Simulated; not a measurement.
The system is GaAs.

```
As Ga
1.0
     3.99359    0.00000    0.00000
    -1.99680    3.45855    0.00000
     0.00000    0.00000    6.58611
As Ga
2 2
Direct
  0.66667 0.33333 0.87402
  0.33333 0.66667 0.37402
  0.66667 0.33333 0.49998
  0.33333 0.66667 0.99998
```

Measurements of this composition are mostly on another form, of space group No. 216.

| Property | Result |
| --- | --- |
| Program | unnamed code |
| Task | relaxation of cell and atoms |
| Functional | RPBE |
| Dispersion | D4 |
| Potentials or basis | built-in PAW |
| Cutoff | 420 eV (not typed: the program's choice for these potentials) |
| k mesh | 8 × 8 × 4 |
| Occupations | fermi-dirac, width 0.05 eV |
| Spin | no spin polarisation |

At the start: volume 22.74 Å³/atom.

Problem. How do energy, volume and symmetry change on relaxing?

Solution. It ends after 4 steps and the volume is 22.25 Å³/atom (-2.2 %); space group P6_3mc (No. 186, to 0.05 Å).

The path:
```csv
step,energy change (eV),largest force (eV/Å),volume (Å³)
1,0.0000,0.0238,90.97
2,-0.0095,0.0035,89.29
3,-0.0098,0.0001,89.00
4,-0.0093,0.0001,89.00
```

Final structure:
```yaml
crystal:
  lattice:
    - [3.96397, 0.00000, 0.00000]
    - [-1.98198, 3.43290, 0.00000]
    - [0.00000, 0.00000, 6.54018]
  atoms:
    - { symbol: As, position: [0.66667, 0.33333, 0.87373] }
    - { symbol: As, position: [0.33333, 0.66667, 0.37373] }
    - { symbol: Ga, position: [0.66667, 0.33333, 0.50027] }
    - { symbol: Ga, position: [0.33333, 0.66667, 0.00027] }
```

Caveat: the plane-wave basis is chosen anew once the cell has moved, so the energies of steps on either side of that aren't comparable; the PAW data sets come from PBE, with cores solved anew for the run's functional, which leaves a small shift of forces and pressure.

Timing: the RPBE+D4 cell relaxation behind this (4 atoms in its input) took 48 s of wall time on 2 threads of Intel Xeon at 2.5 GHz (Skylake/Cascade Lake), with a peak memory of 0.43 GiB. The command was `dft run input.yaml --threads 2 --pin off --max-ram 5632MiB --backend cpu --events-out ev --progress --plain --runs-dir out`. The host was shared, so the time is rough. The program was a development build.
